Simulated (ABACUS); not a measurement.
Crystal: Hf2H2Pd.

```
Hf Pd H
1.0
    -1.62045    1.62045    6.03092
     1.62045   -1.62045    6.03092
     1.62045    1.62045   -6.03092
Hf Pd H
2 1 2
Direct
  0.35863 0.35863 0.00000
  0.64136 0.64136 0.00000
  0.00000 0.00000 0.00000
  0.25000 0.75000 0.50000
  0.75000 0.25000 0.50000
```

The cell comes from a database or a generator and needn't be the stable form of this composition.

- Program: ABACUS 3.10.1
- Task: single point
- Functional: PBE
- Potentials or basis: PseudoDojo NC SR 0.4.1 PBE standard
- Cutoff: 1116 eV
- Density cutoff: 4463 eV
- Basis: plane waves
- k mesh: 11 × 11 × 11
- Occupations: fermi-dirac, width 0.05 eV
- Spin: no spin polarisation

On this cell: largest force 0.124 eV/Å; band gap on the k mesh none (metal or under the smearing width).

The same run follows on a disturbed copy (atoms moved at random, drawn with an rms of 0.05 Å):

```
CELL_PARAMETERS angstrom
-1.62045 1.62045 6.03092
1.62045 -1.62045 6.03092
1.62045 1.62045 -6.03092
ATOMIC_POSITIONS crystal
Hf 0.35675 0.35518 0.00151
Hf 0.64122 0.65190 0.00629
Pd 0.98725 0.99823 0.98712
H 0.26387 0.75217 0.51138
H 0.74035 0.24323 0.49246
```

Problem. What changes?

Solution. The energy (extrapolated to zero smearing) moves by +5.7 meV/atom; largest force 0.474 eV/Å; band gap on the k mesh none (metal or under the smearing width).

Forces in eV/Å, atoms in the order of the input:
```
Hf  -0.015 -0.106  0.350
Hf  -0.233  0.037 -0.411
Pd   0.067  0.173  0.000
H    0.033 -0.178 -0.160
H    0.147  0.073  0.222
```

Caveats: there are fewer bands than atomic start orbitals, so a level may be missed at k points of high symmetry.

Cost: of two timed runs behind this (PBE single point; inputs of 5 atoms), the shorter took 2 min of wall time and the longer 8.9 min, on 4 MPI ranks of AMD EPYC 9R45 (Zen 5). Launch command: `OMP_NUM_THREADS=1 mpirun -np 4 abacus > log`. The hosts were shared, so the times are rough.
